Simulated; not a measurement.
# NbAs2: the cell at several levels of theory

One table from this session's results is given with a row withheld; the runs are named, their logs left out.

Code: an electronic-structure code. PAW datasets, plane waves, zero pressure. (Simulation; spin polarisation is off.)

**The cell**

Space group C2/m (No. 12), monoclinic; conventional cell a = 9.368 Å, b = 3.396 Å, c = 7.799 Å, β = 119.4°, 18.01 Å³ an atom. Nb has 8 As at 2.66–2.74 Å and 1 Nb at 3.04 Å; As has 5 Nb at 2.70–2.74 Å and 3 As at 2.98–3.07 Å; As has 1 As at 2.44 Å and 3 Nb at 2.66–2.67 Å.

As a file:

```cif
data_structure
_symmetry_space_group_name_H-M 'C2/m'
_symmetry_Int_Tables_number 12
_cell_length_a 9.3680
_cell_length_b 3.3960
_cell_length_c 7.7990
_cell_angle_alpha 90.000
_cell_angle_beta 119.420
_cell_angle_gamma 90.000
_cell_volume 216.12
loop_
_atom_site_label
_atom_site_type_symbol
_atom_site_symmetry_multiplicity
_atom_site_Wyckoff_symbol
_atom_site_fract_x
_atom_site_fract_y
_atom_site_fract_z
_atom_site_occupancy
Nb1 Nb 4 i 0.65740 0.50000 0.19650 1
As1 As 4 i 0.90590 0.50000 0.10840 1
As2 As 4 i 0.86000 0.00000 0.47200 1
```

The first run:

Contents of input.yaml:

```yaml
crystal:
  lattice:
    - [4.684, -1.698, 0.0]
    - [4.684, 1.698, 0.0]
    - [-3.8309299028, 0.0, 6.79325968]
  atoms:
    - { symbol: Nb, position: [0.1574, 0.1574, 0.1965] }
    - { symbol: Nb, position: [0.8426, 0.8426, 0.8035] }
    - { symbol: As, position: [0.4059, 0.4059, 0.1084] }
    - { symbol: As, position: [0.5941, 0.5941, 0.8916] }
    - { symbol: As, position: [0.86, 0.86, 0.472] }
    - { symbol: As, position: [0.14, 0.14, 0.528] }
kpoints:
  mp_grid: { grid: [8, 8, 4] }
hamiltonian:
  xc: pbe
scf:
  occupations: { method: fermi_dirac, width: 0.02 }
relax:
  f_tol: 0.005
  cell: {}
```

Command:

```
$ dft run input.yaml --threads 4 --pin off --max-ram 7372MiB --backend cpu --events-out ev --progress --plain --runs-dir out
```

Among the steps run: Relaxing with PBE; r2SCAN: cell and atoms; PBEsol: cell and atoms; Relaxing with LDA.

One of the session's tables, all rows but one given; the rest of the session is left out.

| level | a (Å) | b (Å) | c (Å) | volume (Å³/atom) |
| --- | --- | --- | --- | --- |
| PBE | 9.435 | 3.411 | 7.866 | 18.381 |
| r2SCAN | ? | ? | ? | ? |
| PBEsol | 9.334 | 3.363 | 7.771 | 17.708 |
| LDA | 9.275 | 3.344 | 7.721 | 17.389 |

Estimate the missing values for r2SCAN.

As computed: a (Å): 9.374; b (Å): 3.418; c (Å): 7.838; volume (Å³/atom): 18.217. In the column «a (Å)» it lies between PBEsol (9.334) and PBE (9.435).

The first relaxation changed the volume by +2.1 % from the start. The volume runs from LDA (least) to PBE (most), a spread of 5.7 %, or 1.9 % in length if all axes shared it alike.

Wall-clock times with 6 atoms in the input: PBE relaxation, 35 s; PBEsol relaxation, 40 s; LDA relaxation, 41 s; r2SCAN relaxation, 88 s. They ran on 4 threads of Arm Neoverse V1. Each time covers all that its run computed. The hosts were shared with other jobs. The program was a development build.
